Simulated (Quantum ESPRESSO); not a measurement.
# SnS2 (Berndtite-2T) under changes of volume

One of the cells (22.432 Å³/atom); the others are scaled copies at fixed shape and fractional positions:

```xyz
3
Lattice="3.6390 0.0000 0.0000 -1.8195 3.1515 0.0000 0.0000 0.0000 5.8680" Properties=species:S:1:pos:R:3 pbc="T T T"
Sn    0.0000    0.0000    0.0000
S     1.8195    1.0505    4.4010
S     0.0000    2.1010    1.4670
```

| Quantity | Value |
| --- | --- |
| Program | Quantum ESPRESSO 7.5 |
| Functional | LDA |
| Potentials or basis | PseudoDojo 0.4.1 SR LDA standard |
| Cutoff | 980 eV |
| Density cutoff | 3918 eV |
| k mesh | 8 × 8 × 5 |
| Occupations | fermi-dirac, width 0.05 eV |
| Spin | no spin polarisation |

```tsv
volume (Å³/atom)	energy over the lowest point (meV/atom)	pressure (GPa)	gap on the mesh (eV)	largest force (eV/Å)
21.086	?	?	?	?
21.535	6.90	3.1	1.35	0.442
21.983	0.86	1.2	1.30	0.223
22.432	0.00	-0.6	1.26	0.021
22.880	3.76	-2.1	1.22	0.164
23.329	11.65	-3.5	1.18	0.334
23.778	23.19	-4.7	1.14	0.491
```

Q: What does the run at 21.086 Å³/atom give?

A: Energy over the lowest point 18.76 meV/atom; pressure 5.3 GPa; gap on the mesh 1.39 eV; largest force 0.681 eV/Å.

Worked out: A Birch-Murnaghan fit of order 3 (a polynomial in V^(-2/3)) to the other rows has its minimum at 22.28 Å³/atom with B0 = V·E''(V) = 85 GPa and B' = 4.8 at fixed shape and positions, which overstates the stiffness. It gives 18.81 meV/atom at 21.086 Å³/atom, against the run's 18.76, and -dE/dV = 5.4 GPa, against 5.3. A straight line through the other rows of the gap, of slope -2.09 eV per unit of ln V, extrapolates to 1.39 eV, against the run's 1.39.

Energies are extrapolated to zero smearing.

Caveats: spin-orbit coupling is left out, which moves the levels of the heavy elements; an odd mesh through Γ misses points on the zone boundary, where band edges often lie.

Timing: 7 timed runs behind this (LDA single point; inputs of 3 atoms) needed 34 to 44 s of wall time each (median 39 s), on one thread of AMD EPYC 7B13 (Zen 3). Launch command: `OMP_NUM_THREADS=1 pw.x -in pw.in > pw.out`. The hosts were shared with other jobs, which can slow a run.
